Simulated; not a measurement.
Predict the output of the script below (unnamed code through its Python package).

Input file `zrn.xyz`:
```text
4
Lattice="3.2090215 0.0 0.0 -1.60451075 2.77909414 0.0 0.0 0.0 5.516919" Properties=species:S:1:pos:R:3 pbc="T T T"
Zr    1.60451077    0.92636471    4.11159422
Zr   -0.00000002    1.85272944    1.40532478
N     0.00000000    0.00000000    0.00000000
N     0.00000000    0.00000000    2.75845950
```

Script `fatbands_zrn.py`:
```python
"""Orbital character of the bands of ZrN."""

from collections import Counter
from pathlib import Path
import json
import warnings

import dft as az
import pandas as pd

warnings.simplefilter("ignore", az.DeckWarning)

xtal = az.Crystal.from_extxyz("zrn.xyz")

points = {"G": (0.0, 0.0, 0.0), "M": (0.5, 0.0, 0.0), "K": (0.33333, 0.33333, 0.0), "A": (0.0, 0.0, 0.5), "L": (0.5, 0.0, 0.5), "H": (0.33333, 0.33333, 0.5)}
calc = (
    xtal.calculation()
    .kpoints(8, 8, 4, center="gamma")
    .functional("lda")
    .accuracy("low")
    .occupations("cold")
    .basis(470)
    .scf(extra_bands=8)
    .band_structure(list(points.values()), intervals=1)
    .fat_bands()
)
out = calc.run(events_out="events.ndjson")
r = out.report
with open("events.ndjson") as stream:
    kinds = Counter(json.loads(line)["event"] for line in stream)
print("events:", {kind: kinds[kind] for kind in ("scf_iter", "scf_done", "notice", "finished")})
file = Path(out.write_results("results")) / "fatbands.tsv"
names = file.read_text().splitlines()[0].lstrip("# ").split("\t")
table = pd.read_csv(file, sep="\t", comment="#", names=names)
near = table[table.e_minus_ef.abs() < 2]
for ik, label in enumerate(points):
    print(label)
    for _, row in near[near.ik == ik].iterrows():
        main = row[names[4:]].astype(float).nlargest(2)
        print(f"   band {int(row.band):3d} {row.e_minus_ef:7.3f} eV  " + ", ".join(f"{k} {v:.2f}" for k, v in main.items()))
```

```console
$ python fatbands_zrn.py
events: {'scf_iter': 6, 'scf_done': 1, 'notice': 2, 'finished': 1}
G
   band  15  -1.267 eV  n2_l1_2P 0.52, n3_l1_2P 0.45
   band  16  -0.457 eV  zr0_l2_4D 0.49, zr1_l2_4D 0.49
   band  17   0.593 eV  zr0_l2_4D 0.50, zr1_l2_4D 0.50
   band  18   0.593 eV  zr0_l2_4D 0.50, zr1_l2_4D 0.50
   band  19   1.537 eV  zr0_l2_4D 0.50, zr1_l2_4D 0.50
   band  20   1.537 eV  zr0_l2_4D 0.50, zr1_l2_4D 0.50
   band  21   1.919 eV  zr0_l2_4D 0.29, zr1_l2_4D 0.29
   band  22   1.962 eV  n3_l0_2S 0.23, n2_l0_2S 0.22
M
   band  16  -1.911 eV  n2_l1_2P 0.49, n3_l1_2P 0.44
K
   band  16   0.240 eV  zr0_l2_4D 0.39, zr1_l2_4D 0.39
   band  17   0.240 eV  zr0_l2_4D 0.39, zr1_l2_4D 0.39
A
   band  16   1.710 eV  zr0_l2_4D 0.34, zr1_l2_4D 0.34
   band  17   1.821 eV  n3_l1_2P 0.33, zr0_l2_4D 0.32
L
   band  16  -0.074 eV  n2_l1_2P 0.33, zr0_l2_4D 0.28
   band  17   0.178 eV  n3_l1_2P 0.32, zr0_l2_4D 0.28
H
   band  16   0.559 eV  zr0_l2_4D 0.41, zr1_l2_4D 0.41
   band  17   0.559 eV  zr0_l2_4D 0.41, zr1_l2_4D 0.41
```

Reading the output:
- These settings explore the input space; cutoff and mesh may be short of convergence.
- No spin polarisation was allowed.
- The computed bands are complete only to about 3.7 eV above the Fermi level.
- For a metal this k-point mesh is coarse: on a finer one energies can move by several to tens of meV an atom and pressures by half a GPa or more, differences at one mesh by less.
- This cell is a computed structure, which may not be the phase found in nature.
- Gaps and levels are Kohn-Sham values on a finite set of k-points, without spin-orbit coupling.
- Energies are less the Fermi level and bands count from 0. Only the largest channels are printed, equivalent atoms hold more, and in degenerate sets the split between sites is arbitrary; shells that the potentials lack have no channel.
- Hardware and time: 2.8 s on 1 thread of Arm Neoverse V2, with other jobs on the host, peak memory 0.43 GiB.

(Lines on the test bed's own set-up are left out of the output.)
